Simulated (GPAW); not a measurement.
BN:

```
CELL_PARAMETERS angstrom
0.00000 1.81300 1.81300
1.81300 0.00000 1.81300
1.81300 1.81300 0.00000
ATOMIC_POSITIONS crystal
N 0.25000 0.25000 0.25000
B 0.00000 0.00000 0.00000
```

The cell is a database's computed one.

```yaml
Program: GPAW 26.7.0
Task: relaxation of cell and atoms
Functional: BLYP
Potentials_or_basis: PAW data sets generated in the run's folder for this functional
Cutoff: 800 eV
Basis: pw
k_mesh: 13 × 13 × 13
Occupations: fermi-dirac, width 0.05 eV
Spin: no spin polarisation
```

At the start: pressure 5.2 GPa; volume 5.96 Å³/atom.

Problem. Where does the relaxation end?

Solution. Over 3 steps the energy falls by 2.1 meV/atom and the volume is 6.04 Å³/atom (+1.4 %); space group F-43m (No. 216, to 0.05 Å).

The path:
```
step  energy change (eV)  largest force (eV/Å)  pressure (GPa)  volume (Å³)
   1              0.0000                0.0000            5.20        11.92
   2             -0.0017                0.0000            3.64        11.97
   3             -0.0042                0.0000            0.06        12.09
```

Final structure:
```xyz
2
Lattice="0.0000 1.8215 1.8215 1.8215 0.0000 1.8215 1.8215 1.8215 0.0000" Properties=species:S:1:pos:R:3 pbc="T T T"
N     0.9107    0.9107    0.9107
B     0.0000    0.0000    0.0000
```

Caveat: the real-space grid changes only in steps as the cell moves.

Run time: the BLYP cell relaxation behind this (2 atoms in its input) needed 29 s (wall time) on one thread of Arm Neoverse V2. The host was shared with other jobs, which can slow a run.
